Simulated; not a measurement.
**Relaxation of YCu**

These are results of an electronic-structure code, DFT PBE, scalar-relativistic, plane waves, PAW, not measurements. Settings: 420 eV cutoff, 14×14×14 k-mesh, Gaussian smearing of 0.10 eV, no spin polarisation.

What was changed: relaxed at 20 GPa.

Other phases may be more stable at this pressure.

Input:

```yaml
crystal:
  lattice:
    - [3.2643250901, 0.0, 0.0]
    - [0.0, 3.2643250901, 0.0]
    - [0.0, 0.0, 3.2643250901]
  atoms:
    - { symbol: "Y", position: [0.0, 0.0, 0.0] }
    - { symbol: Cu, position: [0.5, 0.5, 0.5] }
basis:
  ecutwfc: 420
kpoints:
  mp_grid: { grid: [14, 14, 14] }
hamiltonian:
  xc: pbe
scf:
  occupations: { method: gaussian, width: 0.1 }
output:
  forces: true
  stress: true
  eigenvalues: true
relax:
  adjacent_minimum: "off"
  f_tol: 0.008
  max_steps: 50
  cell: { stress_tol: 0.08, p_target: 20.0 }
```

F is the free energy. Steps run on the plane waves of an earlier cell, but the last one, and at times one on the way, on a freshly chosen basis, so a repeated geometry can differ a little in energy. The relaxation lowers the enthalpy F + PV at the target pressure, so F itself can rise.

Steps:

| step | F − F(1) (eV) | largest force component (eV/Å) | V (Å³/atom) | P (GPa) |
| --- | --- | --- | --- | --- |
| 1 | 0.0000 | 0.000 | 17.392 | 20.10 |
| 2 | -0.0084 | 0.000 | 17.426 | 19.82 |
| 3 | -0.0032 | 0.000 | 17.405 | 20.00 |
| 4 | -0.0032 | 0.000 | 17.405 | 20.00 |

Relaxed structure:

```
CELL_PARAMETERS angstrom
3.26511 0.00000 0.00000
0.00000 3.26511 0.00000
0.00000 0.00000 3.26511
ATOMIC_POSITIONS crystal
Y 0.00000 0.00000 0.00000
Cu 0.50000 0.50000 0.50000
```

It takes space group Pm-3m (No. 221, cubic). The conventional cell has a = 3.265 Å, b = 3.265 Å, c = 3.265 Å, α = 90.00°, β = 90.00°, γ = 90.00°. Around Y (site symmetry m-3m) lie 8 Cu at 2.83 Å. Around Cu (site symmetry m-3m) lie 8 Y at 2.83 Å.

The run converged. The run took of the order of 21 core-seconds.